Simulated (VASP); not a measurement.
# Ti2C (Fd-3m) in VASP: reference runs

Aim: a first look at Ti2C with PBE, on the cell as given.

Program: VASP 6.6.1. These are calculated values, not measurements. Logs are shortened: lines on timing, memory, paths and dates and some standing lists are left out, and cuts for length are marked.

**1. The structure**

The structure is cubic, space group Fd-3m (No. 227). Conventional cell: a = 8.625 Å, b = 8.625 Å, c = 8.625 Å, α = 90.00°, β = 90.00°, γ = 90.00°. Around Ti (site symmetry 3m) lie 3 C at 2.11 Å. C (site symmetry -3m) has 6 Ti at 2.11 Å as nearest neighbours.

The cell comes from a database or a generator and needn't be the stable form of this composition.

**2. Single point, PBE**

Contents of INCAR:

```
SYSTEM = Ti2C
ALGO = Normal
EDIFF = 1E-7
ENCUT = 520
GGA = PE
ISIF = 2
ISMEAR = -1
LASPH = .True.
LCHARG = .True.
LELF = .True.
LREAL = .False.
LVHAR = .True.
LWAVE = .False.
NBANDS = 68
NELM = 100
PREC = Accurate
SIGMA = 0.05
```

Contents of KPOINTS:

```
k-points
0
Gamma
  6 6 6
  0 0 0
```

Contents of POSCAR:

```
Ti2C
1.0
    0.0000000000      4.3124976225      4.3124976225
    4.3124976225      0.0000000000      4.3124976225
    4.3124976225      4.3124976225      0.0000000000
Ti C
8 4
Direct
    0.8810630467      0.3568108600      0.8810630467
    0.3689369533      0.3689369533      0.8931891400
    0.8931891400      0.3689369533      0.3689369533
    0.3689369533      0.3689369533      0.3689369533
    0.3689369533      0.8931891400      0.3689369533
    0.8810630467      0.8810630467      0.3568108600
    0.8810630467      0.8810630467      0.8810630467
    0.3568108600      0.8810630467      0.8810630467
    0.1250000000      0.6250000000      0.1250000000
    0.1250000000      0.1250000000      0.6250000000
    0.6250000000      0.1250000000      0.1250000000
    0.1250000000      0.1250000000      0.1250000000
```

Potentials or basis: VASP PAW PBE potentials, release 64 (Ti_sv, C).

Launch:

```
$ cat potpaw_PBE.64/Ti_sv/POTCAR potpaw_PBE.64/C/POTCAR > POTCAR
$ mpirun -np 1 vasp_std > vasp.out
```

OUTCAR:

```text
SYSTEM = Ti2C
   EDIFF = 1E-7
   ENCUT = 520
   GGA = PE
   ISIF = 2
   ISMEAR = -1
   LASPH = .True.
   LREAL = .False.
   NELM = 100
   PREC = Accurate

 ion  position               nearest neighbor table
   1  0.881  0.357  0.881-  12 2.11  11 2.11  10 2.11   6 2.90   7 2.90   8 2.90
   2  0.369  0.369  0.893-  12 2.11  11 2.11   9 2.11   3 2.90   4 2.90   5 2.90
   3  0.893  0.369  0.369-  12 2.11  10 2.11   9 2.11   2 2.90   4 2.90   5 2.90
   4  0.369  0.369  0.369-   9 2.11  10 2.11  11 2.11   2 2.90   3 2.90   5 2.90
   5  0.369  0.893  0.369-  12 2.11  11 2.11  10 2.11   2 2.90   3 2.90   4 2.90
   6  0.881  0.881  0.357-  12 2.11  11 2.11   9 2.11   1 2.90   7 2.90   8 2.90
   7  0.881  0.881  0.881-   9 2.11  10 2.11  11 2.11   1 2.90   6 2.90   8 2.90
   8  0.357  0.881  0.881-  12 2.11  10 2.11   9 2.11   1 2.90   6 2.90   7 2.90
   9  0.125  0.625  0.125-   4 2.11   7 2.11   2 2.11   6 2.11   3 2.11   8 2.11
  10  0.125  0.125  0.625-   4 2.11   7 2.11   1 2.11   5 2.11   3 2.11   8 2.11
  11  0.625  0.125  0.125-   4 2.11   7 2.11   1 2.11   5 2.11   6 2.11   2 2.11
  12  0.125  0.125  0.125-   1 2.11   2 2.11   3 2.11   5 2.11   6 2.11   8 2.11

  LATTYP: Found a face centered cubic cell.
 ALAT       =     8.6249952450

  Lattice vectors:

 A1 = (   0.0000000000,   4.3124976225,   4.3124976225)
 A2 = (   4.3124976225,   0.0000000000,   4.3124976225)
 A3 = (   4.3124976225,   4.3124976225,   0.0000000000)

Analysis of symmetry for initial positions (statically):
=====================================================================
 Subroutine PRICEL returns:
 Original cell was already a primitive cell.

 Routine SETGRP: Setting up the symmetry group for a
 face centered cubic supercell.

 Subroutine GETGRP returns: Found 48 space group operations
 (whereof 24 operations were pure point group operations)
 out of a pool of 48 trial point group operations.

The static configuration has the point symmetry T_d .
 The point group associated with its full space group is O_h .

Analysis of symmetry for dynamics (positions and initial velocities):
=====================================================================
 Subroutine PRICEL returns:
 Original cell was already a primitive cell.

 Routine SETGRP: Setting up the symmetry group for a
 face centered cubic supercell.

 Subroutine GETGRP returns: Found 48 space group operations
 (whereof 24 operations were pure point group operations)
 out of a pool of 48 trial point group operations.

The dynamic configuration has the point symmetry T_d .
 The point group associated with its full space group is O_h .

[... 124 lines left out ...]
   ISMEAR =    -1;   SIGMA  =   0.05  broadening in eV -4-tet -1-fermi 0-gaus
   EFERMI_NEDOS =   21; number of points for ismear=-14 and -15
   IALGO  =     38    algorithm
   IMIX   =      4    mixing-type and parameters
     AMIX     =   0.40;   BMIX     =  1.00
     AMIX_MAG =   1.60;   BMIX_MAG =  1.00
  volume/ion in A,a.u.               =      13.37        90.21
  Fermi-wavevector in a.u.,A,eV,Ry     =   1.452363  2.744569 28.699579  2.109360
  Thomas-Fermi vector in A             =   2.569754
   LORBIT       =      0    0 simple, 1 ext, 2 COOP (PROOUT), +10 PAW based schemes
   GGA     = PE    functional components
   LHFCALC =     F    Hartree Fock is set to
   AEXX    =    0.0000 exact exchange contribution
   IVDW    =     0    specifies the selected vdW correction
   LEPSILON=     F    determine dielectric tensor
   LRPA    =     F    only Hartree local field effects (RPA)
 non-spin polarized calculation
  energy-cutoff  :      520.00
  volume of cell :      160.40
 maximum number of plane-waves:      4338
 NGX is ok and might be reduce to    48
   NGX = 23   NGY = 23   NGZ = 23

 number of electron     111.9999999 magnetization

 Free energy of the ion-electron system (eV)
  ---------------------------------------------------
  ext. energy  EPLUGINS =         0.00000000
  ---------------------------------------------------
  free energy    TOTEN  =      -107.48898521 eV

  energy without entropy =     -107.44980405  energy(sigma->0) =     -107.46939463

 E-fermi :   8.1646     XC(G=0): -11.7437

 val. band max:        8.1510856706   @ k =  -0.1667   0.1667   0.0000
 cond. band min:       8.2001444578   @ k =  -0.3333   0.3333   0.0000
 fundamental gap:      0.0490587872
 Fermi energy:         8.1645504544

 k-point     1 :       0.0000    0.0000    0.0000
  band No.  band energies     occupation
      1     -48.5681      2.00000
      2     -48.4950      2.00000
      3     -48.4850      2.00000
      4     -48.4850      2.00000
      5     -48.4850      2.00000
      6     -48.4610      2.00000
[... 1125 lines left out ...]
     67      10.1821      0.00000
     68      10.1821      0.00000

------------------------ aborting loop because EDIFF is reached ----------------------------------------

  FORCE on cell =-STRESS in cart. coord.  units (eV):
  Direction    XX          YY          ZZ          XY          YZ          ZX
  --------------------------------------------------------------------------------------
  -------------------------------------------------------------------------------------
  Total        0.5880617      0.5880617      0.5880617      0.0000000      0.0000000     -0.0000000
  in kB        5.8737689      5.8737689      5.8737689      0.0000000      0.0000000     -0.0000000
  external PRESSURE =       5.8737689 kB  Pullay stress =       0.0000000 kB

 VOLUME and BASIS-vectors are now :
 -----------------------------------------------------------------------------
  energy-cutoff  :      520.00
  volume of cell :      160.40
      direct lattice vectors                 reciprocal lattice vectors
     0.000000000  4.312497622  4.312497622    -0.115942093  0.115942093  0.115942093
     4.312497622  0.000000000  4.312497622     0.115942093 -0.115942093  0.115942093
     4.312497622  4.312497622  0.000000000     0.115942093  0.115942093 -0.115942093

 POSITION                                       TOTAL-FORCE (eV/Angst)
 -----------------------------------------------------------------------------------
      5.33833      7.59916      5.33833         0.005021     -0.005021      0.005021
      5.44292      5.44292      3.18208        -0.005021     -0.005021      0.005021
      3.18208      5.44292      5.44292         0.005021     -0.005021     -0.005021
      3.18208      3.18208      3.18208         0.005021      0.005021      0.005021
      5.44292      3.18208      5.44292        -0.005021      0.005021     -0.005021
      5.33833      5.33833      7.59916         0.005021      0.005021     -0.005021
      7.59916      7.59916      7.59916        -0.005021     -0.005021     -0.005021
      7.59916      5.33833      5.33833        -0.005021      0.005021      0.005021
      3.23437      1.07812      3.23437        -0.000000     -0.000000     -0.000000
      3.23437      3.23437      1.07812        -0.000000     -0.000000     -0.000000
      1.07812      3.23437      3.23437        -0.000000     -0.000000     -0.000000
      1.07812      1.07812      1.07812        -0.000000     -0.000000     -0.000000
 -----------------------------------------------------------------------------------
    total drift:                                0.000000      0.000000      0.000000

  FREE ENERGIE OF THE ION-ELECTRON SYSTEM (eV)
  ---------------------------------------------------
  free  energy   TOTEN  =      -107.4889852101 eV

  energy  without entropy=     -107.4498040505  energy(sigma->0) =     -107.46939463
```

OSZICAR:

```text
N       E                     dE             d eps       ncg     rms          rms(c)
DAV:   1     0.167901892237E+04    0.16790E+04   -0.54584E+04  2184   0.204E+03
DAV:   2     0.151744217641E+03   -0.15273E+04   -0.14866E+04  2176   0.644E+02
[... 11 lines left out ...]
DAV:  14    -0.107488985050E+03    0.26081E-04   -0.14047E-04  2928   0.706E-02    0.500E-03
DAV:  15    -0.107488985299E+03   -0.24905E-06   -0.85936E-06  3032   0.136E-02    0.236E-03
DAV:  16    -0.107488985204E+03    0.94578E-07   -0.10476E-06  2600   0.629E-03    0.109E-03
DAV:  17    -0.107488985101E+03    0.10346E-06   -0.10552E-07  1504   0.270E-03    0.366E-04
DAV:  18    -0.107488985211E+03   -0.11066E-06   -0.66630E-08  1392   0.128E-03    0.177E-04
DAV:  19    -0.107488985210E+03    0.13606E-08   -0.14371E-08  1384   0.734E-04
   1 F= -.10748899E+03 E0= -.10746939E+03  d E =-.391812E-01
```

stdout:

```text
POSCAR found type information on POSCAR TiC
 POSCAR found :  2 types and      12 ions
 scaLAPACK will be used
 LDA part: xc-table for (Slater+PW92), standard interpolation
 POSCAR, INCAR and KPOINTS ok, starting setup
 FFT: planning ... GRIDC
 FFT: planning ... GRID_SOFT
 FFT: planning ... GRID
 WAVECAR not read
 entering main loop
```

Run time: 7.5 min. Hardware: 1 thread of Intel Xeon Platinum 8488C (Sapphire Rapids), shared host; peak memory 0.38 GiB.

Results:

* Free energy: -107.4890 eV
* Pressure: 0.6 GPa
* Largest force: 0.009 eV/Å
* Band gap on the k mesh: none (metal or under the smearing width)

Forces in eV/Å, atoms in the order of the input:
```
Ti   0.005 -0.005  0.005
Ti  -0.005 -0.005  0.005
Ti   0.005 -0.005 -0.005
Ti   0.005  0.005  0.005
Ti  -0.005  0.005 -0.005
Ti   0.005  0.005 -0.005
Ti  -0.005 -0.005 -0.005
Ti  -0.005  0.005  0.005
C    0.000  0.000  0.000
C    0.000  0.000  0.000
C    0.000  0.000  0.000
C    0.000  0.000  0.000
```
